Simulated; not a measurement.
Relaxing RuN2

The calculation used DFT PBE, scalar-relativistic, plane waves, PAW. Cutoff 420 eV, Γ-centred k mesh, Gaussian smearing, no spin polarisation in the final step.

This is the end of a relaxation of cell and atoms.

```
CELL_PARAMETERS angstrom
4.09456 0.00000 0.00000
0.00000 4.90814 0.00000
0.00000 0.00000 2.71729
ATOMIC_POSITIONS crystal
Ru 0.00000 0.00000 0.00000
Ru 0.50000 0.50000 0.50000
N 0.37827 0.90851 0.50000
N 0.12173 0.40851 0.00000
N 0.62173 0.09149 0.50000
N 0.87827 0.59149 0.00000
```

Formation energies are uncorrected and refer to the elements' standard structures at the same level (N₂ as a molecule).

**Question.** What space group does it have?

**Answer.** Pnnm (No. 58). Conventional cell: a = 4.095 Å, b = 4.908 Å, c = 2.717 Å. Around Ru lie 6 N at 2.07–2.11 Å; around N lie 1 N at 1.34 Å.

**Question.** How far does it lie from the elements in energy?

**Answer.** 0.38 eV/atom.

**Question.** Is it a metal?

**Answer.** Yes, bands cross the Fermi level on the 10×8×14 mesh.

The final run used a 10×8×14 mesh on its 6-atom cell and 0.10 eV smearing. The k mesh leaves about 4 meV/atom of noise in metals.

Cost: 2 runs of about 6.8 core-minutes in all, on Intel Xeon Processor @ 2.50GHz (Skylake/Cascade Lake) (shared hosts).